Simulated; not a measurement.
# LiPt: frozen-core PAW against all-electron methods

```
Li Pt
1.0
     2.72800    0.00000    0.00000
    -1.36400    2.36252    0.00000
     0.00000    0.00000    4.22600
Li Pt
1 1
Direct
  0.00000 0.00000 0.50000
  0.66667 0.33333 0.00000
```

Atom numbers follow the list: Li1, Pt2.

The cell is COD entry 1523302, as deposited and not checked against the literature; nothing was relaxed.

Spin polarisation is left out, and whether a magnetic state lies lower isn't shown here.

Spin–orbit coupling is left out, though it moves levels of the heavy atoms by tenths of an eV or more.

Levels of theory: DFT, PBEsol, PAW with the program's default frozen-core files, scalar-relativistic; DFT, PBEsol, all-electron PAW with datasets made for the crystal, scalar-relativistic; DFT, PBEsol, all-electron LAPW, scalar-relativistic.

For PAW: a Γ-centred 17×17×10 k mesh, Fermi–Dirac smearing of 0.03 eV, cutoff 420 eV, no spin polarisation; the PAW files were made with PBE, and the program remakes their frozen cores for this functional. The crystal-made all-electron datasets (AE datasets) take a cutoff of 260 eV at this cell. LAPW targets a basis error of 0.5 meV/atom. The runs share mesh, smearing and spin set-up. Plane-wave (PAW) pressures include the program's estimate of the Pulay term.

Stress and pressure are positive in compression.

Spin–orbit coupling is left out, which moves gradients at and beside heavy atoms by some per cent and at worst by a factor of two.

In a metal, gradients converge slowly with the k mesh: the values move by tens of per cent from one mesh to another, at times in sign, so only the comparison on one mesh counts.

Levels count from the Fermi level.

```tsv
quantity	PAW	AE datasets	LAPW
pressure (GPa)	-1.60	-1.63	-1.63
stress xx (GPa)	-2.07	-2.10	-2.10
stress zz (GPa)	-0.67	-0.68	-0.68
highest filled level at M (eV)	-1.755	-1.759	-1.759
lowest empty level at M (eV)	0.087	0.083	0.083
highest filled level at A (eV)	-1.078	-1.082	-1.082
lowest empty level at A (eV)	11.733	11.729	11.729
highest filled level at L (eV)	-1.885	-1.889	-1.889
lowest empty level at L (eV)	0.412	0.414	0.414
field gradient Vzz at Pt2 (10²¹ V/m²)	20.63	21.32	–
```

PAW's pressure differs from the LAPW value by +0.03 GPa.

Run times: 3 timed runs behind this (inputs of 2 atoms) took 26 s to 1.8 min of wall time each, on one thread of Arm Neoverse V1. Launch command: `dft run input.yaml --threads 1 --pin off --max-ram 3072MiB --backend cpu --events-out ev --progress --plain --runs-dir out`. The hosts were shared, and the program was a development build.
